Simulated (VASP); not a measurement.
# BaZrO3 (Pm-3m) in VASP: single point with PBE

Aim: the single point of BaZrO3 with PBE.

Program: VASP 6.6.1. These are calculated values, not measurements. Logs are shortened: lines on timing, memory, paths and dates and some standing lists are left out, and cuts for length are marked.

## (1) The crystal as given

It takes space group Pm-3m (No. 221, cubic). The conventional cell has a = 4.191 Å, b = 4.191 Å, c = 4.191 Å, α = 90.00°, β = 90.00°, γ = 90.00°. Ba (site symmetry m-3m) has 12 O at 2.96 Å as nearest neighbours. Zr (site symmetry m-3m) is surrounded by 6 O at 2.10 Å. O (site symmetry 4/mmm) is surrounded by 2 Zr at 2.10 Å.

## (2) Single point, PBE

The input, INCAR:

```
SYSTEM = BaZrO3
PREC = Accurate
ENCUT = 520
EDIFF = 1E-6
ISMEAR = -1
SIGMA = 0.02
LREAL = .False.
LASPH = .True.
NELM = 100
ALGO = Normal
ISIF = 2
LWAVE = .False.
LCHARG = .True.
GGA = PE
LELF = .True.
LVHAR = .True.
NBANDS = 28
```

The input, KPOINTS:

```
Automatic mesh
0
Gamma
  5 5 5
  0 0 0
```

The input, POSCAR:

```
BaZrO3
1.0
    4.1913400000      0.0000000000      0.0000000000
    0.0000000000      4.1913400000      0.0000000000
    0.0000000000      0.0000000000      4.1913400000
Ba Zr O
1 1 3
Direct
    0.0000000000      0.0000000000      0.0000000000
    0.5000000000      0.5000000000      0.5000000000
    0.0000000000      0.5000000000      0.5000000000
    0.5000000000      0.0000000000      0.5000000000
    0.5000000000      0.5000000000      0.0000000000
```

Potentials or basis: VASP PAW PBE potentials, release 64 (Ba_sv, Zr_sv, O).

The run is started by

```sh
$ cat potpaw_PBE.64/Ba_sv/POTCAR potpaw_PBE.64/Zr_sv/POTCAR potpaw_PBE.64/O/POTCAR > POTCAR
$ mpirun -np 1 vasp_std > vasp.out
```

OUTCAR:

```text
SYSTEM = BaZrO3
   PREC = Accurate
   ENCUT = 520
   EDIFF = 1E-6
   ISMEAR = -1
   LREAL = .False.
   LASPH = .True.
   NELM = 100
   ISIF = 2
   GGA = PE

 ion  position               nearest neighbor table
   1  0.000  0.000  0.000-   3 2.96   4 2.96   5 2.96   3 2.96   4 2.96   3 2.96   5 2.96   3 2.96
                             4 2.96   5 2.96   4 2.96   5 2.96   2 3.63   2 3.63   2 3.63   2 3.63
   2  0.500  0.500  0.500-   3 2.10   4 2.10   5 2.10   5 2.10   4 2.10   3 2.10   1 3.63   1 3.63
                             1 3.63   1 3.63   1 3.63   1 3.63   1 3.63   1 3.63
   3  0.000  0.500  0.500-   2 2.10   2 2.10   1 2.96   1 2.96   1 2.96   1 2.96
   4  0.500  0.000  0.500-   2 2.10   2 2.10   1 2.96   1 2.96   1 2.96   1 2.96
   5  0.500  0.500  0.000-   2 2.10   2 2.10   1 2.96   1 2.96   1 2.96   1 2.96

  LATTYP: Found a simple cubic cell.
 ALAT       =     4.1913400000

  Lattice vectors:

 A1 = (   4.1913400000,   0.0000000000,   0.0000000000)
 A2 = (   0.0000000000,   4.1913400000,   0.0000000000)
 A3 = (   0.0000000000,   0.0000000000,   4.1913400000)

Analysis of symmetry for initial positions (statically):
=====================================================================
 Subroutine PRICEL returns:
 Original cell was already a primitive cell.

 Routine SETGRP: Setting up the symmetry group for a
 simple cubic supercell.

 Subroutine GETGRP returns: Found 48 space group operations
 (whereof 48 operations were pure point group operations)
 out of a pool of 48 trial point group operations.

The static configuration has the point symmetry O_h .

Analysis of symmetry for dynamics (positions and initial velocities):
=====================================================================
 Subroutine PRICEL returns:
 Original cell was already a primitive cell.

 Routine SETGRP: Setting up the symmetry group for a
 simple cubic supercell.

 Subroutine GETGRP returns: Found 48 space group operations
 (whereof 48 operations were pure point group operations)
 out of a pool of 48 trial point group operations.

The dynamic configuration has the point symmetry O_h .

 Subroutine INISYM returns: Found 48 space group operations
 (whereof 48 operations are pure point group operations),
 and found     1 'primitive' translations

----------------------------------------------------------------------------------------

                                     Primitive cell

  volume of cell :      73.6307

  direct lattice vectors                    reciprocal lattice vectors
     4.191340000  0.000000000  0.000000000     0.238587182  0.000000000  0.000000000
     0.000000000  4.191340000  0.000000000     0.000000000  0.238587182  0.000000000
     0.000000000  0.000000000  4.191340000     0.000000000  0.000000000  0.238587182

  length of vectors
     4.191340000  4.191340000  4.191340000     0.238587182  0.238587182  0.238587182

  position of ions in fractional coordinates (direct lattice)
     0.000000000  0.000000000  0.000000000
     0.500000000  0.500000000  0.500000000
     0.000000000  0.500000000  0.500000000
     0.500000000  0.000000000  0.500000000
     0.500000000  0.500000000  0.000000000

  ion indices of the primitive-cell ions
   primitive index   ion index
                 1           1
                 2           2
                 3           3
                 4           4
                 5           5

----------------------------------------------------------------------------------------

 KPOINTS: Automatic mesh

Automatic generation of k-mesh.
 Grid dimensions read from file:
 generate k-points for:    5    5    5

 Generating k-lattice:

  Cartesian coordinates                     Fractional coordinates (reciprocal lattice)
     0.047717436  0.000000000  0.000000000     0.200000000  0.000000000  0.000000000
     0.000000000  0.047717436  0.000000000     0.000000000  0.200000000  0.000000000
     0.000000000  0.000000000  0.047717436     0.000000000  0.000000000  0.200000000

  Length of vectors
     0.047717436  0.047717436  0.047717436

  Shift w.r.t. Gamma in fractional coordinates (k-lattice)
     0.000000000  0.000000000  0.000000000

 Subroutine IBZKPT returns following result:
 ===========================================

 Found     10 irreducible k-points:

 Following reciprocal coordinates:
            Coordinates               Weight
  0.000000  0.000000  0.000000      1.000000
  0.200000  0.000000  0.000000      6.000000
  0.400000  0.000000  0.000000      6.000000
  0.200000  0.200000  0.000000     12.000000
  0.400000  0.200000  0.000000     24.000000
  0.400000  0.400000  0.000000     12.000000
  0.200000  0.200000  0.200000      8.000000
  0.400000  0.200000  0.200000     24.000000
  0.400000  0.400000  0.200000     24.000000
  0.400000  0.400000  0.400000      8.000000
   k-points           NKPTS =     10   k-points in BZ     NKDIM =     10   number of bands    NBANDS=     28
   number of dos      NEDOS =    301   number of ions     NIONS =      5
   total plane-waves  NPLWV =  32768
   dimension x,y,z NGX =    32 NGY =   32 NGZ =   32
   dimension x,y,z NGXF=    64 NGYF=   64 NGZF=   64
   ions per type =               1   1   3
   NGX,Y,Z   is equivalent  to a cutoff of  12.69, 12.69, 12.69 a.u.
   NGXF,Y,Z  is equivalent  to a cutoff of  25.39, 25.39, 25.39 a.u.
 SYSTEM =  BaZrO3
   PREC   = accura    normal or accurate (medium, high low for compatibility)
   ISTART =      0    job   : 0-new  1-cont  2-samecut
   ICHARG =      2    charge: 1-file 2-atom 10-const
   ISPIN  =      1    spin polarized calculation?
   LNONCOLLINEAR =      F non collinear calculations
   LSORBIT =      F    spin-orbit coupling
   LASPH  =      T    aspherical Exc in radial PAW
   ENCUT  =  520.0 eV  38.22 Ry    6.18 a.u.   7.79  7.79  7.79*2*pi/ulx,y,z
   NELM   =    100;   NELMIN=  2; NELMDL= -5     # of ELM steps
   EDIFF  = 0.1E-05   stopping-criterion for ELM
   LREAL  =      F    real-space projection
   EDIFFG = 0.1E-04   stopping-criterion for IOM
   NSW    =      0    number of steps for IOM
   IBRION =     -1    ionic relax: 0-MD 1-quasi-New 2-CG
   NFREE  =      0    steps in history (QN), initial steepest desc. (CG)
   ISIF   =      2    stress and relaxation
   ISYM   =      2    0-nonsym 1-usesym 2-fastsym
   POTIM  = 0.5000    time-step for ionic-motion
   TEBEG  =    0.0;   TEEND  =   0.0 temperature during run
   PSTRESS=    0.0 pullay stress
   NELECT =      40.0000    total number of electrons
   NUPDOWN=      -1.0000    fix difference up-down
   EMIN   =  10.00;   EMAX   =-10.00  energy-range for DOS
   EFERMI =   0.00;   METHOD = LEGACY
   ISMEAR =    -1;   SIGMA  =   0.02  broadening in eV -4-tet -1-fermi 0-gaus
   EFERMI_NEDOS =   21; number of points for ismear=-14 and -15
   IALGO  =     38    algorithm
   IMIX   =      4    mixing-type and parameters
     AMIX     =   0.40;   BMIX     =  1.00
     AMIX_MAG =   1.60;   BMIX_MAG =  1.00
  volume/ion in A,a.u.               =      14.73        99.38
  Fermi-wavevector in a.u.,A,eV,Ry     =   1.335802  2.524299 24.277770  1.784366
  Thomas-Fermi vector in A             =   2.464478
   LORBIT       =      0    0 simple, 1 ext, 2 COOP (PROOUT), +10 PAW based schemes
   GGA     = PE    functional components
   LHFCALC =     F    Hartree Fock is set to
   AEXX    =    0.0000 exact exchange contribution
   IVDW    =     0    specifies the selected vdW correction
   LEPSILON=     F    determine dielectric tensor
   LRPA    =     F    only Hartree local field effects (RPA)
 non-spin polarized calculation
  energy-cutoff  :      520.00
  volume of cell :       73.63
 maximum number of plane-waves:      1993
 NGX is ok and might be reduce to    32
   NGX = 15   NGY = 15   NGZ = 15

 number of electron      40.0000000 magnetization

 Free energy of the ion-electron system (eV)
  ---------------------------------------------------
  ext. energy  EPLUGINS =         0.00000000
  ---------------------------------------------------
  free energy    TOTEN  =       -41.68482507 eV

  energy without entropy =      -41.68482507  energy(sigma->0) =      -41.68482507

 E-fermi :   4.2574     XC(G=0): -10.7713

 val. band max:        3.6854276199   @ k =   0.4000   0.4000   0.4000
 cond. band min:       6.9780142329   @ k =   0.0000   0.0000   0.0000
 fundamental gap:      3.2925866130
 Fermi energy:         4.2573995360

 k-point     1 :       0.0000    0.0000    0.0000
  band No.  band energies     occupation
      1     -43.2310      2.00000
      2     -21.5265      2.00000
      3     -21.3920      2.00000
      4     -21.3920      2.00000
      5     -21.3920      2.00000
      6     -12.5822      2.00000
[... 20 lines left out ...]
     27      11.2359      0.00000
     28      11.2359      0.00000

 k-point     2 :       0.2000    0.0000    0.0000
  band No.  band energies     occupation
      1     -43.2299      2.00000
      2     -21.6315      2.00000
      3     -21.3897      2.00000
      4     -21.3897      2.00000
      5     -21.3539      2.00000
      6     -12.6051      2.00000
[... 20 lines left out ...]
     27      11.2369      0.00000
     28      11.8648      0.00000

 k-point     3 :       0.4000    0.0000    0.0000
  band No.  band energies     occupation
      1     -43.2280      2.00000
      2     -21.7732      2.00000
      3     -21.3858      2.00000
      4     -21.3858      2.00000
      5     -21.3134      2.00000
      6     -12.7303      2.00000
[... 20 lines left out ...]
     27      11.2252      0.00000
     28      12.2203      0.00000

 k-point     4 :       0.2000    0.2000    0.0000
  band No.  band energies     occupation
      1     -43.2287      2.00000
      2     -21.6414      2.00000
      3     -21.4789      2.00000
      4     -21.3874      2.00000
      5     -21.3239      2.00000
      6     -12.5335      2.00000
[... 144 lines left out ...]
     27      11.6428      0.00000
     28      12.2739      0.00000

 k-point     9 :       0.4000    0.4000    0.2000
  band No.  band energies     occupation
      1     -43.2238      2.00000
      2     -21.6389      2.00000
      3     -21.6101      2.00000
      4     -21.4707      2.00000
      5     -21.3964      2.00000
      6     -12.1107      2.00000
[... 20 lines left out ...]
     27      11.7306      0.00000
     28      12.7324      0.00000

 k-point    10 :       0.4000    0.4000    0.4000
  band No.  band energies     occupation
      1     -43.2220      2.00000
      2     -21.6125      2.00000
      3     -21.6048      2.00000
      4     -21.6048      2.00000
      5     -21.4007      2.00000
      6     -11.5463      2.00000
[... 20 lines left out ...]
     27      12.5680      0.00000
     28      12.5680      0.00000

------------------------ aborting loop because EDIFF is reached ----------------------------------------

  FORCE on cell =-STRESS in cart. coord.  units (eV):
  Direction    XX          YY          ZZ          XY          YZ          ZX
  --------------------------------------------------------------------------------------
  -------------------------------------------------------------------------------------
  Total        2.3420114      2.3420114      2.3420114      0.0000000     -0.0000000      0.0000000
  in kB       50.9613489     50.9613489     50.9613489      0.0000000     -0.0000000      0.0000000
  external PRESSURE =      50.9613489 kB  Pullay stress =       0.0000000 kB

 VOLUME and BASIS-vectors are now :
 -----------------------------------------------------------------------------
  energy-cutoff  :      520.00
  volume of cell :       73.63
      direct lattice vectors                 reciprocal lattice vectors
     4.191340000  0.000000000  0.000000000     0.238587182  0.000000000  0.000000000
     0.000000000  4.191340000  0.000000000     0.000000000  0.238587182  0.000000000
     0.000000000  0.000000000  4.191340000     0.000000000  0.000000000  0.238587182

 POSITION                                       TOTAL-FORCE (eV/Angst)
 -----------------------------------------------------------------------------------
      0.00000      0.00000      0.00000         0.000000      0.000000      0.000000
      2.09567      2.09567      2.09567         0.000000      0.000000      0.000000
      0.00000      2.09567      2.09567         0.000000      0.000000      0.000000
      2.09567      0.00000      2.09567         0.000000      0.000000      0.000000
      2.09567      2.09567      0.00000         0.000000      0.000000      0.000000
 -----------------------------------------------------------------------------------
    total drift:                                0.000000     -0.000000     -0.000000

  FREE ENERGIE OF THE ION-ELECTRON SYSTEM (eV)
  ---------------------------------------------------
  free  energy   TOTEN  =       -41.6848250653 eV

  energy  without entropy=      -41.6848250653  energy(sigma->0) =      -41.68482507
```

Wall time 18 s (1 thread of Intel Xeon Platinum 8488C (Sapphire Rapids), shared host); peak memory 0.18 GiB.

What came out:

```yaml
Free_energy: -41.6848 eV
Pressure: 5.1 GPa
Band_gap_on_the_k_mesh: 3.29 eV, indirect (least direct gap 3.41 eV)
```

Caveat: spin-orbit coupling is left out, which moves the levels of the heavy elements; an odd mesh through Γ misses points on the zone boundary, where band edges often lie. PBE gaps usually lie below the measured ones, often by a third to a half.
